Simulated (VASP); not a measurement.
Here is a VASP 6.6.1 calculation.

Contents of INCAR:

```
SYSTEM = YbAl3
ALGO = Normal ; EDIFF = 1E-6
ENCUT = 520 ; ISIF = 2
ISMEAR = -1 ; ISPIN = 2
LASPH = .TRUE. ; LCHARG = .FALSE.
LMAXMIX = 6 ; LMIXTAU = .TRUE.
LORBIT = 11 ; LREAL = .FALSE.
LWAVE = .FALSE. ; MAGMOM = 1 0 0 0
METAGGA = RSCAN ; NELM = 100
PREC = Accurate ; SIGMA = 0.05
```

KPOINTS

```
k-points
0
G
  6 6 6
  0 0 0
```

Contents of POSCAR:

```
YbAl3
1.0
    4.2921000000      0.0000000000      0.0000000000
    0.0000000000      4.2921000000      0.0000000000
    0.0000000000      0.0000000000      4.2921000000
Yb Al
1 3
Direct
    0.0000000000      0.0000000000      0.0000000000
    0.5000000000      0.0000000000      0.5000000000
    0.5000000000      0.5000000000      0.0000000000
    0.0000000000      0.5000000000      0.5000000000
```

File KPOINTS_OPT:

```
path GXMGRX,MR
20
line-mode
reciprocal
 0.0000000000  0.0000000000  0.0000000000  G
 0.0000000000  0.5000000000  0.0000000000  X

 0.0000000000  0.5000000000  0.0000000000  X
 0.5000000000  0.5000000000  0.0000000000  M

 0.5000000000  0.5000000000  0.0000000000  M
 0.0000000000  0.0000000000  0.0000000000  G

 0.0000000000  0.0000000000  0.0000000000  G
 0.5000000000  0.5000000000  0.5000000000  R

 0.5000000000  0.5000000000  0.5000000000  R
 0.0000000000  0.5000000000  0.0000000000  X

 0.5000000000  0.5000000000  0.0000000000  M
 0.5000000000  0.5000000000  0.5000000000  R
```

Potentials or basis: VASP PAW PBE potentials, release 64 (Yb, Al).

Command:

```bash
$ cat potpaw_PBE.64/Yb/POTCAR potpaw_PBE.64/Al/POTCAR > POTCAR
$ mpirun -np 1 vasp_std > vasp.out
```

Question: Predict the pressure.

Answer: -4.2 GPa.

Question: What does it give for the band gap along the path?

Answer: None (metal or under the smearing width).

Levels at the corners of the path, in eV from the Fermi level:
Spin up:
| point | band 14 | band 15 | band 16 | band 17 | band 18 | band 19 |
| --- | --- | --- | --- | --- | --- | --- |
| Γ | -0.38 | -0.18 | -0.18 | -0.18 | 1.98 | 3.03 |
| X | -0.39 | -0.35 | -0.35 | 0.93 | 1.70 | 1.70 |
| X | -0.39 | -0.35 | -0.35 | 0.93 | 1.70 | 1.70 |
| M | -0.35 | -0.35 | 0.16 | 0.16 | 1.62 | 2.17 |
| M | -0.35 | -0.35 | 0.16 | 0.16 | 1.62 | 2.17 |
| Γ | -0.38 | -0.18 | -0.18 | -0.18 | 1.98 | 3.03 |
| Γ | -0.38 | -0.18 | -0.18 | -0.18 | 1.98 | 3.03 |
| R | -0.36 | -0.35 | -0.35 | -0.35 | -0.32 | 1.49 |
| R | -0.36 | -0.35 | -0.35 | -0.35 | -0.32 | 1.49 |
| X | -0.39 | -0.35 | -0.35 | 0.93 | 1.70 | 1.70 |
| M | -0.35 | -0.35 | 0.16 | 0.16 | 1.62 | 2.17 |
| R | -0.36 | -0.35 | -0.35 | -0.35 | -0.32 | 1.49 |
Spin down:
```
point  band 12  band 13  band 14  band 15  band 16  band 17  band 18  band 19  band 20  band 21
    Γ    -0.42    -0.42    -0.38    -0.18    -0.18    -0.18     1.98     3.03     3.03     3.03
    X    -0.46    -0.43    -0.39    -0.35    -0.35     0.93     1.70     1.70     2.15     3.75
    X    -0.46    -0.43    -0.39    -0.35    -0.35     0.93     1.70     1.70     2.15     3.79
    M    -0.36    -0.36    -0.35    -0.35     0.16     0.16     1.62     2.17     3.71     3.71
    M    -0.36    -0.36    -0.35    -0.35     0.16     0.16     1.62     2.17     3.71     3.71
    Γ    -0.42    -0.42    -0.38    -0.18    -0.18    -0.18     1.98     3.03     3.03     3.03
    Γ    -0.42    -0.42    -0.38    -0.18    -0.18    -0.18     1.98     3.03     3.03     3.03
    R    -0.36    -0.36    -0.36    -0.35    -0.35    -0.35    -0.31     1.49     5.63     5.63
    R    -0.36    -0.36    -0.36    -0.35    -0.35    -0.35    -0.31     1.49     5.63     5.63
    X    -0.46    -0.43    -0.39    -0.35    -0.35     0.93     1.70     1.70     2.15     3.76
    M    -0.36    -0.36    -0.35    -0.35     0.16     0.16     1.62     2.17     3.71     3.84
    R    -0.36    -0.36    -0.36    -0.35    -0.35    -0.35    -0.31     1.49     5.63     5.63
```

Caveat: the PAW data sets were made with another functional, which shifts forces and pressure a little; spin-orbit coupling is left out, which moves the levels of the heavy elements; without U or exact exchange the f levels are misplaced, which can close gaps and shift moments and volumes. The state reached can hang on the start; a lower one may exist.

The rSCAN band structure behind this (4 atoms in its input) took 6.7 min on one MPI rank of Intel Xeon 6975P-C (Granite Rapids). The host was shared, so the time is rough.
